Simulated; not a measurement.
**Settings compared: KRb₂InF₆**

Run with:

```bash
dft run input.yaml --threads 1 --pin off --max-ram 2560MiB --backend cpu --events-out ev --progress --plain --runs-dir out
```

The input file (plane waves):

```yaml
crystal:
  lattice:
    - [0.0, 4.557346, 4.557346]
    - [4.557346, 0.0, 4.557346]
    - [4.557346, 4.557346, 0.0]
  atoms:
    - { symbol: In, position: [0.0, 0.0, 0.0] }
    - { symbol: K, position: [0.5, 0.5, 0.5] }
    - { symbol: Rb, position: [0.25, 0.25, 0.25] }
    - { symbol: Rb, position: [0.75, 0.75, 0.75] }
    - { symbol: F, position: [0.228, 0.228, 0.772] }
    - { symbol: F, position: [0.772, 0.772, 0.228] }
    - { symbol: F, position: [0.772, 0.228, 0.228] }
    - { symbol: F, position: [0.228, 0.772, 0.772] }
    - { symbol: F, position: [0.228, 0.772, 0.228] }
    - { symbol: F, position: [0.772, 0.228, 0.772] }
  symmetry: { tolerance: 0.0003 }
kpoints:
  mp_grid: { grid: [4, 4, 4], shift: [0, 0, 0] }
magnetization:
  spin_polarized: false
scf:
  occupations: { method: fermi_dirac }
hamiltonian:
  pseudopotentials: { kind: paw }
  xc: pbe
basis:
  ecutwfc: 420
output:
  forces: true
  stress: true
  eigenvalues: true
  write_density: true
  write_potential: true
  elf: true
  volumetric_format: npy
```

Origin of the cell: a database entry, scaled a little.

The smearing width isn't typed, so it takes its default of 0.1 eV.

Output of this run (shortened):

```
Pseudopotentials: kind: paw
Pseudopotential: In, paw, valence charge 13, recommended cutoff 420 eV (normal), In.paw
Pseudopotential: K, paw, valence charge 9, recommended cutoff 420 eV (normal), K.paw
Pseudopotential: Rb, paw, valence charge 9, recommended cutoff 420 eV (normal), Rb.paw
Pseudopotential: F, paw, valence charge 7, recommended cutoff 420 eV (normal), F.paw
Functional definition: PBE
  exchange = pbe_x(kappa = kappa, mu = beta*pi^2/3)
  correlation = pbe_c(beta = beta)
Crystal: 10 atoms, lattice volume = 189.307 Å³
Basis set: ecut = 420 eV, 3695 PW (Γ), exchange–correlation on 90×90×90 points (8 copies of the dense FFT grid, shifted against one another)
Bands: 51, of which v1, the nominal top of the filled ones, is band 41 counted from 1 (40 counted from 0)
Symmetry: 48 space group operations
[… 10 lines left out …]
Initial density: superposition of atomic densities (neutral atoms: chi_scale 0, normalization atom), corrected by the library's trained network
Functional: x = pbe(κ = 0.804, μ = 0.219515), c = pbe(β = 0.066725)
SCF iter   1: F=—  HF=-18531.006757 eV  Δρ=4.15e-4  dr2=9.64e-5  defer=7
SCF iter   2: F=—  HF=-18531.008637 eV  Δρ=2.60e-4  dr2=5.86e-5  defer=9
SCF iter   3: F=—  HF=-18531.008774 eV  Δρ=1.20e-4  dr2=8.10e-6  defer=9
SCF iter   4: F=—  HF=-18531.008862 eV  Δρ=3.63e-5  dr2=1.64e-6  defer=9
SCF iter   5: F=—  HF=-18531.008866 eV  Δρ=1.54e-5  dr2=3.22e-7  defer=9
SCF iter   6: F=-18531.008866 eV  HF=-18531.008866 eV  Δρ=1.75e-6  dr2=6.26e-9
SCF 1 converged in 6 iterations: F = -18531.008866 eV  dr2 = 6.26e-9
SCF converged after 6 iterations
Free energy (F): -18531.008866 eV
Harris-Foulkes:  -18531.008866 eV  (|F-HF|=2.75e-9)
Internal energy: -18531.008866 eV  (E = F + TS)
E sigma→0 (E₀):  -18531.008866 eV
Fermi energy:    4.517945 eV
--- Per-component energies (eV) ---
  E_band       = -521.220357
  E_kinetic    = 2129.019026
  E_local      = -7124.197171  (includes V_loc(G=0)·N_el)
  E_nonlocal   = 1171.922222
  E_hartree    = 2635.255835
  E_xc         = -1092.190873
  E_vxc        = -1154.264383  (∫ρ·V_xc dr)
  E_paw        = -11383.710728  (= ΣΔE_a)
  E_vpaw       = -814.223247  (= ΣTr[D̂ρ^β])
  E_aug_tail   = 0.012451  (compensation charges beyond the density's cutoff)
  E_ewald      = -4867.119628
  E_smearing   = -0.000000  (= −TS)
  Σ components = -18531.008866   (vs F -18531.008866, Δ=0.00e0)
--- Forces (eV/Å), atoms counted from 1 ---
  atom   1  In    -0.000000     0.000000     0.000000
  atom   2  K      0.000000    -0.000000    -0.000000
  atom   3  Rb     0.000000    -0.000000    -0.000000
  atom   4  Rb     0.000000    -0.000000     0.000000
  atom   5  F     -0.000000     0.000000     0.136093
  atom   6  F     -0.000000    -0.000000    -0.136093
  atom   7  F      0.136093     0.000000     0.000000
  atom   8  F     -0.136093    -0.000000     0.000000
  atom   9  F     -0.000000     0.136093     0.000000
  atom  10  F      0.000000    -0.136093    -0.000000
  max |Σ_I F_I| component: 5.55e-17 eV/Å
--- Stress (GPa, compression-positive) ---
        2.494706      -0.000000      -0.000000
       -0.000000       2.494706      -0.000000
       -0.000000       0.000000       2.494706
  P = ⅓ Tr σ = 2.4947 GPa (24.947 kbar)
```

The same input was run again with these changes:

1. `scf.eigensolver.kind` default → davidson
2. `kpoints.mp_grid.shift` [0, 0, 0] → [0.5, 0.5, 0.5]; `hamiltonian.xc` pbe → r2scan
3. `scf.convergence.dr2_threshold` default → 1.0e-09; `scf.mixing.algorithm` default → anderson; `scf.mixing.beta` default → 0.3; `scf.mixing.ndim` default → 4
4. `magnetization` { spin_polarized: false } → default; `crystal.atoms[0].spin` default → 2.0; `scf.max_iter` default → 60; typed moments: In1 2

```csv
run,end,SCF iterations,P (GPa),max force component (eV/Å),moment (μB),ΔE(σ→0) (meV/atom)
base,converged,6,2.49,0.136,–,0
1,converged,6,2.49,0.136,–,0.00
2,converged,7,-0.18,0.145,–,–
3,converged,9,2.49,0.136,–,0.00
4,input refused,0,–,–,–,–
```

Energies are compared only where functional, datasets, charge and starting cell are the same.

Run 2: the cutoff lies below the datasets' advice; the k mesh keeps only part of the crystal's symmetry.

Time of the base run: 5 s on 1 thread of Arm Neoverse V2, on a shared host, peak memory 0.43 GiB, from the program's own first density.
